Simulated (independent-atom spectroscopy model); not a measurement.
**ErS: photon attenuation**

Material: ErS, density 8.215 g/cm³ (from a cell in the Crystallography Open Database). Calculated by the mixture rule from the Elam, Ravel and Sieber tables (narrow beam).

Input settings:

```yaml
task: "attenuation"
elements: ["Er", "S"]
counts: [1, 1]
density: 8.215   # g/cm^3
photon_energy: [7.01, 15, 46.4, 59.54, 80, 100, 122.1, 124.0, 140.5, 200]   # keV
```

| hν (keV) | μ/ρ (cm²/g) | half-value layer (mm) | photo (%) | coherent (%) | incoherent (%) |
| --- | --- | --- | --- | --- | --- |
| 7.01 | 177.9 | 0.00474 | 97.3 | 2.6 | 0.0 |
| 15 | 95.32 | 0.00885 | 97.6 | 2.3 | 0.1 |
| 46.4 | 4.834 | 0.175 | 87.9 | 9.9 | 2.2 |
| 59.54 | 11.71 | 0.0720 | 96.3 | 2.7 | 1.0 |
| 80 | 5.478 | 0.154 | 94.3 | 3.6 | 2.0 |
| 100 | 3.077 | 0.274 | 92.0 | 4.4 | 3.6 |
| 122.1 | 1.846 | 0.457 | 89.0 | 5.2 | 5.8 |
| 124 | 1.775 | 0.475 | 88.7 | 5.2 | 6.1 |
| 140.5 | 1.296 | 0.651 | 86.1 | 5.7 | 8.1 |
| 200 | 0.5592 | 1.51 | 75.5 | 7.0 | 17.5 |
